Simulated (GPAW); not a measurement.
# InP (F-43m) in GPAW: further runs

One crystal, InP, is run at these levels: revTPSS, PBE; tasks: equation of state.

Program: GPAW 26.7.0. These are calculated values, not measurements. Logs are shortened: lines on timing, memory, paths and dates and some standing lists are left out, and cuts for length are marked. The log counts tension as positive stress, the text compression.

**What was measured.**

From a printed reference work, data compilation, for a bulk crystal of InP: bulk modulus 71 GPa.

How close the calculation comes is told below.

### 1 The crystal as given

Symmetry: F-43m, No. 216, cubic system. Conventional cell: a = 5.861 Å, b = 5.861 Å, c = 5.861 Å, α = 90.00°, β = 90.00°, γ = 90.00°. In (site symmetry -43m) is surrounded by 4 P at 2.54 Å. P (site symmetry -43m) is surrounded by 4 In at 2.54 Å.

### 2 Equation of state, revTPSS

Contents of run.py:

```python
from ase.eos import EquationOfState
from ase.io import Trajectory
from ase.spacegroup import crystal
from ase.units import GPa
from gpaw import GPAW, PW

# In 4a
# P 4c
atoms = crystal(['In', 'P'],
                basis=[[0.0, 0.0, 0.0],
                       [0.25, 0.25, 0.25]],
                spacegroup=216, setting=1,  # F-43m
                cellpar=[5.861, 5.861, 5.861, 90.0, 90.0, 90.0],
                primitive_cell=True)

traj = Trajectory('eos.traj', 'w')
volumes, energies = [], []
for x in [0.94, 0.96, 0.98, 1.0, 1.02, 1.04, 1.06]:
    a = atoms.copy()
    a.set_cell(atoms.cell * x**(1 / 3), scale_atoms=True)
    calc = GPAW(mode=PW(600),
                xc='MGGA_X_REVTPSS+MGGA_C_REVTPSS',
                kpts={'size': (6, 6, 6), 'gamma': True},
                occupations={'name': 'fermi-dirac', 'width': 0.05},
                nbands=18,
                convergence={'density': 1e-05, 'energy': 1e-05},
                eigensolver='davidson',
                maxiter=150,
                txt=f'eos-{x:.2f}.txt')
    a.calc = calc
    energies.append(a.get_potential_energy(force_consistent=True))
    volumes.append(a.get_volume())
    p = -a.get_stress()[:3].mean() / GPa
    calc.write(f'eos-{x:.2f}.gpw')
    traj.write(a)
    print(f'{x:.2f} {volumes[-1]:10.4f} A^3 {energies[-1]:14.6f} eV {p:9.3f} GPa', flush=True)

v0, e0, B = EquationOfState(volumes, energies, eos='birchmurnaghan').fit()
print(f'V0 = {v0:.4f} A^3, E0 = {e0:.6f} eV, B0 = {B / GPa:.2f} GPa')
```

Potentials or basis: GPAW PAW data sets (gpaw-data 1.2.1), pw.

The run is started by

```bash
$ OMP_NUM_THREADS=1 python run.py
```

The log of the run:

```text
__  _  _
 | _ |_)|_||  |
 |__||  | ||/\| - 26.7.0

Input parameters:
  mode=PW(ecut=600.0),
  convergence={'density': 1e-05, 'energy': 1e-05},
  eigensolver=Davidson(niter=2),
  kpts=MonkhorstPack(size=(6, 6, 6), gamma=True),
  maxiter=150,
  nbands=18,
  occupations=Occupations(name='fermi-dirac', width=0.05),
  xc=XC(name='MGGA_X_REVTPSS+MGGA_C_REVTPSS')

Diagonalizing LCAO Hamiltonian
Converting LCAO to pw mode

           P

       In

Atoms  # Å, Bohr magnetons
|   | symbol |        x |        y |        z |    initial magnetic moments |
|---|--------|----------|----------|----------|-----------------------------|
| 0 |     In | 0.000000 | 0.000000 | 0.000000 | ( 0.0000,  0.0000,  0.0000) |
| 1 |      P | 1.435339 | 1.435339 | 1.435339 | ( 0.0000,  0.0000,  0.0000) |

Unit cell  # Å
| periodic |        x |        y |        z |  lengths |    angles |
|----------|----------|----------|----------|----------|-----------|
|      yes | 0.000000 | 2.870677 | 2.870677 | 4.059750 | 60.000000 |
|      yes | 2.870677 | 0.000000 | 2.870677 | 4.059750 | 60.000000 |
|      yes | 2.870677 | 2.870677 | 0.000000 | 4.059750 | 60.000000 |

Number of symmetries: 24
Symmetry operations  # r_c * U_cc + t_c -> r_c
|    | kind |            matrix            |
|----|------|------------------------------|
|  0 |  E   |  1, 0, 0,  0, 1, 0,  0, 0, 1 |
|  1 |  σ   |  1, 0, 0,  0, 0, 1,  0, 1, 0 |
|  2 |  σ   |  1, 0,-1,  0, 1,-1,  0, 0,-1 |
|  3 |  C3  |  1, 0,-1,  0, 0,-1,  0, 1,-1 |
|  4 |  C3  |  1,-1, 0,  0,-1, 1,  0,-1, 0 |
|  5 |  σ   |  1,-1, 0,  0,-1, 0,  0,-1, 1 |
|  6 |  σ   |  0, 1, 0,  1, 0, 0,  0, 0, 1 |
|  7 |  C3  |  0, 1, 0,  0, 0, 1,  1, 0, 0 |
|  8 |  C2  |  0, 1,-1,  1, 0,-1,  0, 0,-1 |
|  9 |  S4  |  0, 1,-1,  0, 0,-1,  1, 0,-1 |
| 10 |  C3  |  0, 0, 1,  1, 0, 0,  0, 1, 0 |
| 11 |  σ   |  0, 0, 1,  0, 1, 0,  1, 0, 0 |
| 12 |  S4  |  0, 0,-1,  1, 0,-1,  0, 1,-1 |
| 13 |  C3  |  0, 0,-1,  0, 1,-1,  1, 0,-1 |
| 14 |  S4  |  0,-1, 1,  1,-1, 0,  0,-1, 0 |
| 15 |  C2  |  0,-1, 1,  0,-1, 0,  1,-1, 0 |
| 16 |  C3  |  0,-1, 0,  1,-1, 0,  0,-1, 1 |
| 17 |  S4  |  0,-1, 0,  0,-1, 1,  1,-1, 0 |
| 18 |  S4  | -1, 1, 0, -1, 0, 1, -1, 0, 0 |
| 19 |  C3  | -1, 1, 0, -1, 0, 0, -1, 0, 1 |
| 20 |  C3  | -1, 0, 1, -1, 1, 0, -1, 0, 0 |
| 21 |  S4  | -1, 0, 1, -1, 0, 0, -1, 1, 0 |
| 22 |  σ   | -1, 0, 0, -1, 1, 0, -1, 0, 1 |
| 23 |  C2  | -1, 0, 0, -1, 0, 1, -1, 1, 0 |

BZ-sampling:
  Number of BZ points: 216
  Number of IBZ points: 16

  Monkhorst-Pack size: [6, 6, 6]
  Monkhorst-Pack shift: [0.08333333333333333, 0.08333333333333333, 0.08333333333333333]

K-points  # in reciprocal-cell coordinates
|     |                                coordinates |     weight |
|-----|--------------------------------------------|------------|
|   0 | (  0.00000000,   0.00000000,   0.00000000) | 0.00462963 |
|   1 | (  0.16666667,   0.16666667,   0.00000000) | 0.02777778 |
|   2 | (  0.16666667,   0.16666667,   0.16666667) | 0.03703704 |
|   3 | (  0.33333333,   0.16666667,   0.16666667) | 0.05555556 |
|   4 | (  0.33333333,   0.33333333,  -0.33333333) | 0.05555556 |
|   5 | (  0.33333333,   0.33333333,   0.00000000) | 0.02777778 |
|   6 | (  0.33333333,   0.33333333,   0.16666667) | 0.11111111 |
|   7 | (  0.33333333,   0.33333333,   0.33333333) | 0.03703704 |
|   8 | (  0.50000000,   0.33333333,  -0.33333333) | 0.11111111 |
|   9 | (  0.50000000,   0.33333333,  -0.16666667) | 0.05555556 |
| ... |                                            |            |
|  15 | (  0.50000000,   0.50000000,   0.50000000) | 0.01851852 |

Plane wave coefficients: 1596
Cutoff: 600.0 eV

Spin-components: 1 (collinear spins)
Bands:           18
Projectors:      11
Spin-degeneracy: 2
Datatype:        complex128

Parallelization:
  kpt:    1
  domain: 1
  band:   1

Density:
  Valence electrons: 18.0
  Components: 1
  Grid points: [24 24 24]
  Charge: 0.0  # |e|

Potential:
  Grid points: [24 24 24]

species:
  In:
    name:    Indium
    Z:       49.0
    valence: 13
    core:    36
    charge:  0.0  # [|e|]
    compensation charges:
      type: gauss
      rc: 0.36  # [Å]
      lmax: 2
    cutoffs:
      filter: 2.09  # [Å]
      core: 2.48  # [Å]
    projectors
    | kind |    occ | energy [eV] | rcut [Å] |
    |------|--------|-------------|----------|
    |   5s |  2.000 |      -8.203 |    1.185 |
    |   5p |  1.000 |      -2.521 |    1.244 |
    |   4d | 10.000 |     -18.629 |    1.148 |
    |    s |        |      19.008 |    1.185 |
    |    p |        |      24.691 |    1.244 |
    |    d |        |       8.583 |    1.148 |

    Using partial waves for In as LCAO basis

  P:
    name:    Phosphorus
    Z:       15.0
    valence: 5
    core:    10
    charge:  0.0  # [|e|]
    compensation charges:
      type: gauss
      rc: 0.30  # [Å]
      lmax: 2
    cutoffs:
      filter: 1.69  # [Å]
      core: 1.81  # [Å]
    projectors
    | kind |    occ | energy [eV] | rcut [Å] |
    |------|--------|-------------|----------|
    |   3s |  2.000 |     -13.968 |    0.953 |
    |   3p |  3.000 |      -5.506 |    0.953 |
    |    s |        |      13.244 |    0.953 |
    |    p |        |      21.705 |    0.953 |
    |    d |        |       0.000 |    0.953 |

    Using partial waves for P as LCAO basis

Reference energy: -169278.333319  # eV

eigensolver:
  Davidson
  Converge bands: occupied
  niter=2

density mixing:
  MSR1-Mixer
  Pratt-step length: 0.05
  Maximum mixing coefficient: 0.75
  Old densities: 10
  SVD Regularization: 0.005
  Good broyden scale: 1.0
  Trust region scale: 1.0
  Backstep threshold: 4.0
  History deletion threshold: 6.0
  Fourier metric: weight=20.0, sigma=0.015

occupation numbers:
  Fermi-Dirac:
    width: 0.0500  # eV

poisson solver:
  ecut: 4800.0  # eV

xc functional:
  name: MGGA_X_REVTPSS+MGGA_C_REVTPSS with 2 nearest neighbor stencil

convergence criteria:
- Maximum integral of absolute [dens]ity change: 1e-05 electrons / valence electron
- Maximum [total energy] change in last 3 cyles: 1e-05 eV / valence electron
- Maximum integral of absolute [eigenst]ate change: 4e-08 eV^2 / valence electron
maximum number of iterations: 150

SCF iterations
|iter     | |      energy | eigst |  dens |
|---------|-|-------------|-------|-------|
|iter:   1| |   75.903139 | +1.86 |       |
|iter:   2| |   11.331480 | +0.54 | -0.80 |
|iter:   3| |   10.448733 | -0.95 | -1.10 |
|iter:   4| |   10.736026 | -2.27 | -1.11 |
|iter:   5| |   10.859230 | -2.14 | -1.27 |
|iter:   6| |   10.799026 | -2.21 | -1.51 |
|iter:   7| |   10.818411 | -3.28 | -1.64 |
|iter:   8| |   10.835675 | -3.29 | -1.80 |
|iter:   9| |   10.834975 | -4.40 | -1.93 |
|iter:  10| |   10.836010 | -4.62 | -1.98 |
|iter:  11| |   10.836512 | -5.32 | -2.07 |
|iter:  12| |   10.841305 | -3.58 | -2.10 |
|iter:  13| |   10.841043 | -4.65 | -2.70 |
|iter:  14| |   10.841034 | -5.84 | -3.54 |
|iter:  15| |   10.841031c| -6.38 | -3.84 |
|iter:  16| |   10.841031c| -7.50c| -4.73 |
|iter:  17| |   10.841031c| -8.31c| -5.30c|

Converged in 17 steps
Energy contributions relative to reference atoms: (reference = -169278.333319)

Energy contributions:
  Kinetic:          24.917051
  Coulomb:         -22.318599
  Zero:              0.321501
  External:          0.000000
  Xc:                7.921079
  Entropy:          -0.000000
  Spinorbit:         0.000000
  ----------------------------
  Free energy:      10.841031
  Extrapolated:     10.841031

dipole moment: (-22.166084, -22.166084, -22.166084)  # |e|*Ang

Fermi level: 6.150
Eigenvalues  # (at kpt = [0.000, 0.000, 0.000])
| band index |      eig [eV] | occ [0-2] |
|------------|---------------|-----------|
|          0 |        -8.741 |     2.000 |
|          1 |        -8.741 |     2.000 |
|          2 |        -8.741 |     2.000 |
|          3 |        -8.560 |     2.000 |
|          4 |        -8.560 |     2.000 |
|          5 |        -6.624 |     2.000 |
|          6 |         5.559 |     2.000 |
|          7 |         5.559 |     2.000 |
|          8 |         5.559 |     2.000 |
|          9 |         6.686 |     0.000 |
|         10 |         9.727 |     0.000 |
|         11 |         9.727 |     0.000 |
|         12 |         9.727 |     0.000 |
|         13 |        14.454 |     0.000 |
|         14 |        15.203 |     0.000 |
|         15 |        15.203 |     0.000 |
|         16 |        16.943 |     0.000 |
|         17 |        16.943 |     0.000 |

Gap: 1.128 eV
Transition (v -> c):
  (s=0, k=0, n=8, [0.00, 0.00, 0.00]) -> (s=0, k=0, n=9, [0.00, 0.00, 0.00])
No difference between direct/indirect transitions

Stress tensor  # eV/Ang^3
|         x |         y |         z |
|-----------|-----------|-----------|
| -0.042689 | -0.000000 | -0.000000 |
| -0.000000 | -0.042689 |  0.000000 |
| -0.000000 |  0.000000 | -0.042689 |

# Writing to eos-0.94.gpw (mode='')
```

It took 1.8 min on 1 thread of AMD EPYC 9R45 (Zen 5), shared host; peak memory 0.84 GiB.

Results:

```
Equilibrium volume : 25.80 Å³/atom (rough: see the caveat)
Bulk modulus       : 65 GPa (rough)
```

Energy against volume, from the lowest point:
```
volume (Å³/atom)  energy (meV/atom)
          23.657              42.35
          24.160              23.80
          24.663              10.93
          25.167               3.17
          25.670               0.00
          26.173               0.92
          26.677               5.51
```

Caveat: the PAW data sets were made with another functional, which shifts forces and pressure a little.

### 3 Equation of state, PBE

Changes to run.py since step 2:

```diff
@@ -1,4 +1,3 @@
 from ase.eos import EquationOfState
-from ase.io import Trajectory
-from ase.spacegroup import crystal
+from ase.io import Trajectory, read
 from ase.units import GPa
@@ -6,10 +5,3 @@
 
-# In 4a
-# P 4c
-atoms = crystal(['In', 'P'],
-                basis=[[0.0, 0.0, 0.0],
-                       [0.25, 0.25, 0.25]],
-                spacegroup=216, setting=1,  # F-43m
-                cellpar=[5.861, 5.861, 5.861, 90.0, 90.0, 90.0],
-                primitive_cell=True)
+atoms = read('InP.cif')
 
@@ -21,3 +13,3 @@
     calc = GPAW(mode=PW(600),
-                xc='MGGA_X_REVTPSS+MGGA_C_REVTPSS',
+                xc='PBE',
                 kpts={'size': (6, 6, 6), 'gamma': True},
@@ -26,3 +18,2 @@
                 convergence={'density': 1e-05, 'energy': 1e-05},
-                eigensolver='davidson',
                 maxiter=150,
```

Contents of InP.cif:

```cif
data_InP
_cell_length_a 4.14435284
_cell_length_b 4.14435284
_cell_length_c 4.14435284
_cell_angle_alpha 60.00000000
_cell_angle_beta 60.00000000
_cell_angle_gamma 60.00000000
_space_group_name_H-M_alt 'P1'
_space_group_name_Hall 'P 1'
_space_group_IT_number 1
loop_
_space_group_symop_operation_xyz
'x,y,z'
loop_
_atom_site_label
_atom_site_type_symbol
_atom_site_symmetry_multiplicity
_atom_site_Wyckoff_symbol
_atom_site_fract_x
_atom_site_fract_y
_atom_site_fract_z
_atom_site_occupancy
In1 In 1 a 0.0000000000 0.0000000000 0.0000000000 1
P1 P 1 a 0.7500000000 0.7500000000 0.7500000000 1
```

Potentials or basis: GPAW PAW data sets (gpaw-data 1.2.1), pw.

The run is started by

```bash
$ OMP_NUM_THREADS=1 python run.py
```

The log of the run:

```text
__  _  _
 | _ |_)|_||  |
 |__||  | ||/\| - 26.7.0

Input parameters:
  mode=PW(ecut=600.0),
  convergence={'density': 1e-05, 'energy': 1e-05},
  kpts=MonkhorstPack(size=(6, 6, 6), gamma=True),
  maxiter=150,
  nbands=18,
  occupations=Occupations(name='fermi-dirac', width=0.05),
  xc=XC(name='PBE')

Diagonalizing LCAO Hamiltonian
Converting LCAO to pw mode

                         P

       In

Atoms  # Å, Bohr magnetons
|   | symbol |        x |        y |        z |    initial magnetic moments |
|---|--------|----------|----------|----------|-----------------------------|
| 0 |     In | 0.000000 | 0.000000 | 0.000000 | ( 0.0000,  0.0000,  0.0000) |
| 1 |      P | 6.132512 | 3.540607 | 2.503587 | ( 0.0000,  0.0000,  0.0000) |

Unit cell  # Å
| periodic |        x |        y |        z |  lengths |    angles |
|----------|----------|----------|----------|----------|-----------|
|      yes | 4.088341 | 0.000000 | 0.000000 | 4.088341 | 60.000000 |
|      yes | 2.044171 | 3.540607 | 0.000000 | 4.088341 | 60.000000 |
|      yes | 2.044171 | 1.180202 | 3.338117 | 4.088341 | 60.000000 |

Number of symmetries: 24
Symmetry operations  # r_c * U_cc + t_c -> r_c
|    | kind |            matrix            |
|----|------|------------------------------|
|  0 |  E   |  1, 0, 0,  0, 1, 0,  0, 0, 1 |
|  1 |  σ   |  1, 0, 0,  0, 0, 1,  0, 1, 0 |
|  2 |  σ   |  1, 0,-1,  0, 1,-1,  0, 0,-1 |
|  3 |  C3  |  1, 0,-1,  0, 0,-1,  0, 1,-1 |
|  4 |  C3  |  1,-1, 0,  0,-1, 1,  0,-1, 0 |
|  5 |  σ   |  1,-1, 0,  0,-1, 0,  0,-1, 1 |
|  6 |  σ   |  0, 1, 0,  1, 0, 0,  0, 0, 1 |
|  7 |  C3  |  0, 1, 0,  0, 0, 1,  1, 0, 0 |
|  8 |  C2  |  0, 1,-1,  1, 0,-1,  0, 0,-1 |
[... 140 lines left out ...]

convergence criteria:
- Maximum integral of absolute [dens]ity change: 1e-05 electrons / valence electron
- Maximum [total energy] change in last 3 cyles: 1e-05 eV / valence electron
- Maximum integral of absolute [eigenst]ate change: 4e-08 eV^2 / valence electron
maximum number of iterations: 150

SCF iterations
|iter     | |      energy | eigst |  dens |
|---------|-|-------------|-------|-------|
|iter:   1| |   -8.916457 | -0.25 |       |
|iter:   2| |   -8.837981 | -2.20 | -1.11 |
|iter:   3| |   -8.542898 | -1.74 | -1.15 |
|iter:   4| |   -8.542687 | -3.16 | -1.74 |
|iter:   5| |   -8.542821 | -3.95 | -2.24 |
|iter:   6| |   -8.542868 | -5.39 | -3.01 |
|iter:   7| |   -8.542873c| -6.50 | -3.55 |
|iter:   8| |   -8.542873c| -7.99c| -4.58 |
|iter:   9| |   -8.542873c| -8.30c| -5.34c|

Converged in 9 steps
Energy contributions relative to reference atoms: (reference = -169278.333319)

Energy contributions:
  Kinetic:          25.977015
  Coulomb:         -23.316205
  Zero:              0.128869
  External:          0.000000
  Xc:              -11.332550
  Entropy:          -0.000002
  Spinorbit:         0.000000
  ----------------------------
  Free energy:      -8.542873
  Extrapolated:     -8.542873

dipole moment: (-23.488428, -13.561050, -9.589111)  # |e|*Ang

Fermi level: 5.863
Eigenvalues  # (at kpt = [0.000, 0.000, 0.000])
| band index |      eig [eV] | occ [0-2] |
|------------|---------------|-----------|
|          0 |        -8.827 |     2.000 |
|          1 |        -8.827 |     2.000 |
|          2 |        -8.827 |     2.000 |
|          3 |        -8.652 |     2.000 |
|          4 |        -8.652 |     2.000 |
|          5 |        -6.442 |     2.000 |
[... 10 lines left out ...]
|         16 |        16.671 |     0.000 |
|         17 |        16.671 |     0.000 |

Gap: 0.929 eV
Transition (v -> c):
  (s=0, k=0, n=8, [0.00, 0.00, 0.00]) -> (s=0, k=0, n=9, [0.00, 0.00, 0.00])
No difference between direct/indirect transitions

Stress tensor  # eV/Ang^3
|         x |         y |         z |
|-----------|-----------|-----------|
| -0.039773 |  0.000000 |  0.000000 |
|  0.000000 | -0.039773 |  0.000000 |
|  0.000000 |  0.000000 | -0.039773 |

# Writing to eos-0.96.gpw (mode='')
```

Run time: 24 s. Hardware: 1 thread of AMD EPYC 9R45 (Zen 5), shared host; peak memory 0.25 GiB.

Results:

```yaml
Equilibrium_volume: 26.35 Å³/atom
Bulk_modulus: 61 GPa
Pressure_derivative_of_the_bulk_modulus: 4.6
```

Energy against volume, from the lowest point:
| volume (Å³/atom) | energy (meV/atom) |
| --- | --- |
| 23.657 | 63.35 |
| 24.160 | 40.17 |
| 24.663 | 22.81 |
| 25.167 | 10.67 |
| 25.670 | 3.24 |
| 26.173 | 0.00 |
| 26.677 | 0.53 |

PBE usually gives volumes a little too large and moduli too small.

(Continued in part 2 of 2.)
